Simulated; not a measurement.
## NbRu: relaxation of cell and atoms with PBEsol

NbRu:

```
Ru Nb
1.0
     3.18400    0.00000    0.00000
     0.00000    3.18400    0.00000
     0.00000    0.00000    3.18400
Ru Nb
1 1
Direct
  0.50000 0.50000 0.50000
  0.00000 0.00000 0.00000
```

| Item | Value |
| --- | --- |
| Program | unnamed code |
| Task | relaxation of cell and atoms |
| Functional | PBEsol |
| Potentials or basis | built-in PAW |
| Cutoff | 420 eV (not typed: the program's choice for these potentials) |
| k mesh | 8 × 8 × 8 |
| Occupations | fermi-dirac, width 0.05 eV |
| Spin | no spin polarisation |
| Target pressure | 30 GPa |
| Target pressure (GPa) | 30 |

The relaxed volume is 14.05 Å³/atom. The relaxed cell is a = 3.040 Å, b = 3.040 Å, c = 3.040 Å, α = 90.00°, β = 90.00°, γ = 90.00°. The space group after relaxing (to 0.05 Å) is Pm-3m (No. 221), the energy change on relaxing (the enthalpy is what falls) is +102.4 meV/atom and the ionic steps are 5. The pressure after relaxing is 30.0 GPa. The band gap on the k mesh is none (metal or under the smearing width).

Step by step:
```tsv
step	energy change (eV)	largest force (eV/Å)	volume (Å³)
1	0.0000	0.0000	32.28
2	0.2668	0.0000	27.78
3	0.1910	0.0000	28.17
4	0.2037	0.0000	28.10
5	0.2049	0.0000	28.10
```

Final structure:
```xyz
2
Lattice="3.0402 0.0000 0.0000 0.0000 3.0402 0.0000 0.0000 0.0000 3.0402" Properties=species:S:1:pos:R:3 pbc="T T T"
Ru    1.5201    1.5201    1.5201
Nb    0.0000    0.0000    0.0000
```

Levels at points of the mesh, in eV from the Fermi level:
```csv
k point,band 12,band 13,band 14,band 15,band 16,band 17
"(0.00, 0.00, 0.00)",-2.73,-2.73,-2.73,0.93,0.93,4.09
"(0.00, 0.00, -0.50)",-2.97,-2.58,-2.58,-1.55,-0.38,-0.38
"(0.00, -0.50, -0.50)",-4.72,-0.27,0.16,1.45,1.45,1.56
"(-0.50, -0.50, -0.50)",-3.36,-3.36,-3.36,-0.17,-0.17,4.02
```

It took 3.8 s on 2 threads of AMD EPYC 7R13 Processor (Zen 3), on a shared host, peak memory 0.37 GiB.

Caveat: the plane-wave basis is chosen anew once the cell has moved, so the energies of steps on either side of that aren't comparable; the PAW data sets come from PBE, with cores solved anew for the run's functional, which leaves a small shift of forces and pressure.
